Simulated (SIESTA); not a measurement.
HfSeS under changes of volume

One of the cells (24.858 Å³/atom); the others are scaled copies at fixed shape and fractional positions:

```
CELL_PARAMETERS angstrom
3.70204 0.00000 0.00000
-1.85102 3.20606 0.00000
0.00000 0.00000 6.28316
ATOMIC_POSITIONS crystal
Hf 0.00000 0.00000 0.98812
Se 0.33333 0.66667 0.24248
S 0.66667 0.33333 0.76939
```

The cell comes from a database or a generator and needn't be the stable form of this composition.

| Property | Result |
| --- | --- |
| Program | SIESTA 5.4.2 |
| Functional | LDA |
| Potentials or basis | PseudoDojo 0.4 standard (LDA files) |
| Basis | DZP (energy shift 0.003 Ry; two zetas on semicore shells) |
| Grid cutoff | 800 Ry |
| Energy shift | 0.003 Ry |
| k mesh | 8 × 8 × 5 |
| Occupations | fermi-dirac, width 0.05 eV |
| Spin | no spin polarisation |

```csv
volume (Å³/atom),energy over the lowest point (meV/atom),pressure (GPa),gap on the mesh (eV),largest force (eV/Å)
23.367,?,?,?,?
23.864,0.00,0.3,0.53,0.642
24.361,2.05,-1.6,0.57,0.362
24.858,9.69,-3.3,0.61,0.242
25.355,22.36,-4.8,0.64,0.360
25.853,39.53,-6.2,0.67,0.565
26.350,60.76,-7.4,0.70,0.755
```

Problem. What does the run at 23.367 Å³/atom give?

Solution. Energy over the lowest point 4.22 meV/atom; pressure 2.4 GPa; gap on the mesh 0.49 eV; largest force 0.941 eV/Å.

Worked out: A Birch-Murnaghan fit of order 3 (a polynomial in V^(-2/3)) to the other rows has its minimum at 23.94 Å³/atom with B0 = V·E''(V) = 95 GPa and B' = 4.2 at fixed shape and positions, which overstates the stiffness. It gives 4.16 meV/atom at 23.367 Å³/atom, against the run's 4.22, and -dE/dV = 2.4 GPa, against 2.4. A straight line through the other rows of the gap, of slope 1.7 eV per unit of ln V, extrapolates to 0.50 eV, against the run's 0.49.

Energies are extrapolated to zero smearing.

Caveats: short orbitals over semicore shells can move pressures by several GPa; spin-orbit coupling is left out, which moves the levels of the heavy elements; an odd mesh through Γ misses points on the zone boundary, where band edges often lie; the basis of atomic orbitals isn't converged, which shifts pressures, moduli and gaps.

Timing: 7 timed runs behind this (LDA single point; inputs of 3 atoms) needed 68 to 75 s of wall time each (median 73 s), on one thread of Arm Neoverse V1. Launch command of the longest: `siesta < HfSeS.fdf > HfSeS.out 2>&1`. The hosts were shared with other jobs, which can slow a run.
